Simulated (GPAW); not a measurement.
# AlGaAs2 (R3m) in GPAW: a series of runs, part 2 of 2

GPAW 26.7.0.

## (4) Dielectric tensor, LDA

Contents of run.py:

```python
import numpy as np
from ase import Atoms
from ase.dft.bandgap import bandgap
from ase.io import write
from gpaw import GPAW, PW
from gpaw.response.df import DielectricFunction

atoms = Atoms(['As', 'As', 'Ga', 'Al'],
              cell=[[2.0056614335, 1.1579691685, 6.5458783057],
                    [-2.0056614335, 1.1579691685, 6.5458783057],
                    [0.0, -2.3159383371, 6.5458783057]],
              scaled_positions=[[0.37473107, 0.37473107, 0.37473107],
                                [0.87515576, 0.87515576, 0.87515576],
                                [0.49987105, 0.49987105, 0.49987105],
                                [0.00024112, 0.00024112, 0.00024112]],
              pbc=True)

calc = GPAW(mode=PW(450),
            xc='LDA',
            kpts={'size': (6, 6, 6), 'gamma': True},
            occupations={'name': 'fermi-dirac', 'width': 0.001},
            nbands=18,
            convergence={'density': 1e-06},
            maxiter=150,
            txt='gpaw.txt')
atoms.calc = calc
energy = atoms.get_potential_energy()
calc.write('gs.gpw')
write('result.traj', atoms)
print(f'Energy: {energy:.6f} eV')
print('Fermi level:', round(calc.get_fermi_level(), 4), 'eV')
print(f'Gap: {bandgap(calc)[0]:.4f} eV, direct: {bandgap(calc, direct=True)[0]:.4f} eV')

for size in [(11, 11, 11), (15, 15, 15)]:
    name = 'x'.join(str(n) for n in size)
    dense = calc.fixed_density(kpts={'size': size, 'gamma': True},
                               nbands=54, convergence={'bands': 48, 'eigenstates': 1e-7},
                               update_fermi_level=True, txt=f'dense-{name}.txt')
    dense.write(f'{name}.gpw', mode='all')
    df = DielectricFunction(f'{name}.gpw', frequencies=np.array([0.0]), hilbert=False, eta=0.001,
                            ecut=80, nbands=48, intraband=False, txt=f'df-{name}.txt')
    for xc in ['RPA', 'LR0.1', 'LR0.2']:
        for direction in ['x', 'y', 'z', [0, 1, 1], [1, 0, 1], [1, 1, 0]]:
            e0, e = df.get_macroscopic_dielectric_constant(xc=xc, direction=direction)
            print(f'{name} {xc} {direction}: {e0:.4f} without, {e:.4f} with local fields')
```

Potentials or basis: the program's PAW data sets (release 1.2.1) made for this functional, pw.

Command:

```sh
$ OMP_NUM_THREADS=1 python run.py
```

gpaw.txt:

```text
__  _  _
 | _ |_)|_||  |
 |__||  | ||/\| - 26.7.0

Input parameters:
  mode=PW(ecut=450.00000000000006),
  convergence={'density': 1e-06},
  kpts=MonkhorstPack(size=(6, 6, 6), gamma=True),
  maxiter=150,
  nbands=18,
  occupations=Occupations(name='fermi-dirac', width=0.001),
  xc=XC(name='LDA')

Diagonalizing LCAO Hamiltonian
Converting LCAO to pw mode

       As

       Ga

       As

       Al

Atoms  # Å, Bohr magnetons
|   | symbol |         x |         y |         z |    initial magnetic moments |
|---|--------|-----------|-----------|-----------|-----------------------------|
| 0 |     As |  0.000000 | -0.000000 |  7.358832 | ( 0.0000,  0.0000,  0.0000) |
| 1 |     As | -0.000000 | -0.000000 | 17.185989 | ( 0.0000,  0.0000,  0.0000) |
| 2 |     Ga | -0.000000 | -0.000000 |  9.816285 | ( 0.0000,  0.0000,  0.0000) |
| 3 |     Al |  0.000000 | -0.000000 |  0.004735 | ( 0.0000,  0.0000,  0.0000) |

Unit cell  # Å
| periodic |         x |         y |        z |  lengths |    angles |
|----------|-----------|-----------|----------|----------|-----------|
|      yes |  2.005661 |  1.157969 | 6.545878 | 6.943493 | 33.578817 |
|      yes | -2.005661 |  1.157969 | 6.545878 | 6.943493 | 33.578817 |
|      yes |  0.000000 | -2.315938 | 6.545878 | 6.943493 | 33.578817 |

Number of symmetries: 6
Symmetry operations  # r_c * U_cc + t_c -> r_c
|   | kind |            matrix            |
|---|------|------------------------------|
| 0 |  E   |  1, 0, 0,  0, 1, 0,  0, 0, 1 |
| 1 |  σ   |  1, 0, 0,  0, 0, 1,  0, 1, 0 |
| 2 |  σ   |  0, 1, 0,  1, 0, 0,  0, 0, 1 |
| 3 |  C3  |  0, 1, 0,  0, 0, 1,  1, 0, 0 |
| 4 |  C3  |  0, 0, 1,  1, 0, 0,  0, 1, 0 |
| 5 |  σ   |  0, 0, 1,  0, 1, 0,  1, 0, 0 |

BZ-sampling:
  Number of BZ points: 216
  Number of IBZ points: 32

  Monkhorst-Pack size: [6, 6, 6]
  Monkhorst-Pack shift: [0.08333333333333333, 0.08333333333333333, 0.08333333333333333]

K-points  # in reciprocal-cell coordinates
|     |                                coordinates |     weight |
|-----|--------------------------------------------|------------|
|   0 | (  0.00000000,   0.00000000,   0.00000000) | 0.00462963 |
|   1 | (  0.16666667,   0.00000000,  -0.16666667) | 0.02777778 |
|   2 | (  0.16666667,   0.00000000,   0.00000000) | 0.02777778 |
|   3 | (  0.16666667,   0.16666667,  -0.16666667) | 0.02777778 |
|   4 | (  0.16666667,   0.16666667,   0.00000000) | 0.02777778 |
|   5 | (  0.16666667,   0.16666667,   0.16666667) | 0.00925926 |
|   6 | (  0.33333333,  -0.16666667,  -0.16666667) | 0.02777778 |
|   7 | (  0.33333333,   0.00000000,  -0.33333333) | 0.02777778 |
|   8 | (  0.33333333,   0.00000000,  -0.16666667) | 0.05555556 |
|   9 | (  0.33333333,   0.00000000,   0.00000000) | 0.02777778 |
| ... |                                            |            |
|  31 | (  0.50000000,   0.50000000,   0.50000000) | 0.00462963 |

Plane wave coefficients: 1996
Cutoff: 450.00000000000006 eV

[... 71 lines left out ...]
    Z:       13.0
    valence: 3
    core:    10
    charge:  0.0  # [|e|]
    compensation charges:
      type: gauss
      rc: 0.34  # [Å]
      lmax: 2
    cutoffs:
      filter: 1.91  # [Å]
      core: 2.36  # [Å]
    projectors
    | kind |    occ | energy [eV] | rcut [Å] |
    |------|--------|-------------|----------|
    |   3s |  2.000 |      -7.830 |    1.085 |
    |   3p |  1.000 |      -2.783 |    1.085 |
    |    s |        |      19.382 |    1.085 |
    |    p |        |      24.428 |    1.085 |
    |    d |        |       0.000 |    1.085 |

    Using partial waves for Al as LCAO basis

Reference energy: -182226.293058  # eV

eigensolver:
  PPCG
  Converge bands: occupied
  niter=2

density mixing:
  MSR1-Mixer
  Pratt-step length: 0.05
  Maximum mixing coefficient: 0.75
  Old densities: 10
  SVD Regularization: 0.005
  Good broyden scale: 1.0
  Trust region scale: 1.0
  Backstep threshold: 4.0
  History deletion threshold: 6.0
  Fourier metric: weight=20.0, sigma=0.015

occupation numbers:
  Fermi-Dirac:
    width: 0.0010  # eV

poisson solver:
  ecut: 3600.0000000000005  # eV

xc functional:
  name: None

convergence criteria:
- Maximum integral of absolute [dens]ity change: 1e-06 electrons / valence electron
- Maximum [total energy] change in last 3 cyles: 0.0005 eV / valence electron
- Maximum integral of absolute [eigenst]ate change: 4e-08 eV^2 / valence electron
maximum number of iterations: 150

SCF iterations
|iter     | |      energy | eigst |  dens |
|---------|-|-------------|-------|-------|
|iter:   1| |  -20.442434 | -0.50 |       |
|iter:   2| |  -20.383349 | -2.68 | -0.85 |
|iter:   3| |  -20.089872 | -2.08 | -0.89 |
|iter:   4| |  -20.083962 | -3.58 | -1.52 |
|iter:   5| |  -20.083541c| -4.51 | -2.07 |
|iter:   6| |  -20.083369c| -5.32 | -2.65 |
|iter:   7| |  -20.083359c| -6.35 | -3.04 |
|iter:   8| |  -20.083359c| -8.00c| -3.79 |
|iter:   9| |  -20.083359c| -7.84c| -4.19 |
|iter:  10| |  -20.083359c| -8.49c| -4.74 |
|iter:  11| |  -20.083359c| -9.38c| -5.72 |
|iter:  12| |  -20.083359c|-10.00c| -6.30c|

Converged in 12 steps
Energy contributions relative to reference atoms: (reference = -182226.293058)

Energy contributions:
  Kinetic:          43.925443
  Coulomb:         -39.317120
  Zero:              0.011440
  External:          0.000000
  Xc:              -24.703122
  Entropy:          -0.000000
  Spinorbit:         0.000000
  ----------------------------
  Free energy:     -20.083359
  Extrapolated:    -20.083359

dipole moment: (-0.000000, 0.000000, -4.023711)  # |e|*Ang

Fermi level: 4.474
Eigenvalues  # (at kpt = [0.000, 0.000, 0.000])
| band index |      eig [eV] | occ [0-2] |
|------------|---------------|-----------|
|          0 |        -8.028 |     2.000 |
|          1 |        -6.496 |     2.000 |
|          2 |        -1.832 |     2.000 |
|          3 |         3.278 |     2.000 |
|          4 |         3.278 |     2.000 |
|          5 |         4.249 |     2.000 |
[... 8 lines left out ...]
|         14 |         8.881 |     0.000 |
|         15 |        11.866 |     0.000 |
|        ... |               |           |
|         17 |        13.749 |     0.000 |

Gap: 0.737 eV
Transition (v -> c):
  (s=0, k=0, n=7, [0.00, 0.00, 0.00]) -> (s=0, k=0, n=8, [0.00, 0.00, 0.00])
No difference between direct/indirect transitions
# Writing to gs.gpw (mode='')
```

df-11x11x11.txt:

```text
FrequencyGridDescriptor(from 0.000 to 0.000 eV, 1 points)
FrequencyGridDescriptor(from 0.000 to 0.000 eV, 1 points)

Calculating chi0 body with:
    Ground state adapter containing:
    Number of spins: 1
    Number of kpoints: 1331
    Number of irreducible kpoints: 146
    Number of completely occupied states: 8
    Number of partially occupied states: 8

    Linear response parametrization:
    q_c: [0.0, 0.0, 0.0]
    Number of frequency points: 1
[... 34 lines left out ...]

Integral kind: response function wings

Finished calculating chi0

Calculating LR kernel with alpha = 0.1
Calculating LR kernel with alpha = 0.1
Calculating LR kernel with alpha = 0.1
Calculating LR kernel with alpha = 0.1
Calculating LR kernel with alpha = 0.1
Calculating LR kernel with alpha = 0.1
Calculating LR kernel with alpha = 0.2
Calculating LR kernel with alpha = 0.2
Calculating LR kernel with alpha = 0.2
Calculating LR kernel with alpha = 0.2
Calculating LR kernel with alpha = 0.2
Calculating LR kernel with alpha = 0.2
```

What came out:

```yaml
Free_energy: -20.0834 eV
Band_gap_on_the_k_mesh: 0.74 eV, direct
Electronic_dielectric_tensor_diagonal: 11.34, 11.34, 10.89
```

Electronic dielectric tensor:
```
11.34  0.00  0.00
 0.00 11.34  0.00
 0.00  0.00 10.89
```

Caveat: the dielectric constant isn't converged in the k mesh; the long-wavelength limit can be off by a per cent or two; an odd mesh through Γ misses points on the zone boundary, where band edges often lie; the program warned that so skewed a cell can give wrong results.
